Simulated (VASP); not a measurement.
Crystal: Ca3PbO.

```
CELL_PARAMETERS angstrom
4.84700 0.00000 0.00000
0.00000 4.84700 0.00000
0.00000 0.00000 4.84700
ATOMIC_POSITIONS crystal
Pb 0.00000 0.00000 0.00000
Ca 0.50000 0.50000 0.00000
Ca 0.50000 0.00000 0.50000
Ca 0.00000 0.50000 0.50000
O 0.50000 0.50000 0.50000
```

* Program: VASP 6.6.1
* Task: relaxation of cell and atoms
* Functional: vdW-DF-cx
* Potentials or basis: VASP PAW PBE potentials, release 64 (Pb_d, Ca_sv, O)
* Cutoff: 600 eV
* k mesh: 6 × 6 × 6
* Occupations: fermi-dirac, width 0.05 eV
* Spin: no spin polarisation

At the start: pressure -1.3 GPa; volume 22.77 Å³/atom.

Problem. Where does the relaxation end?

Solution. Over 3 steps the energy falls by 2.2 meV/atom and the volume is 22.24 Å³/atom (-2.3 %); space group Pm-3m (No. 221, to 0.05 Å).

Step by step:
```
step  energy change (eV)  largest force (eV/Å)  pressure (GPa)  volume (Å³)
   1              0.0000                0.0000           -1.27       113.87
   2             -0.0108                0.0000            0.15       110.91
   3             -0.0109                0.0000            0.01       111.20
```

Final structure:
```yaml
crystal:
  lattice:
    - [4.80877, 0.00000, 0.00000]
    - [0.00000, 4.80877, 0.00000]
    - [0.00000, 0.00000, 4.80877]
  atoms:
    - { symbol: Pb, position: [0.00000, 0.00000, 0.00000] }
    - { symbol: Ca, position: [0.50000, 0.50000, 0.00000] }
    - { symbol: Ca, position: [0.50000, 0.00000, 0.50000] }
    - { symbol: Ca, position: [0.00000, 0.50000, 0.50000] }
    - { symbol: O, position: [0.50000, 0.50000, 0.50000] }
```

Caveat: the PAW data sets were made with another functional, which shifts forces and pressure a little.

Run time: the vdW-DF-cx cell relaxation behind this (5 atoms in its input) needed 3.7 min of wall time on one MPI rank of Intel Xeon 6975P-C (Granite Rapids). Launch command: `mpirun -np 1 vasp_std > vasp.out`. The host was shared, so the time is rough.
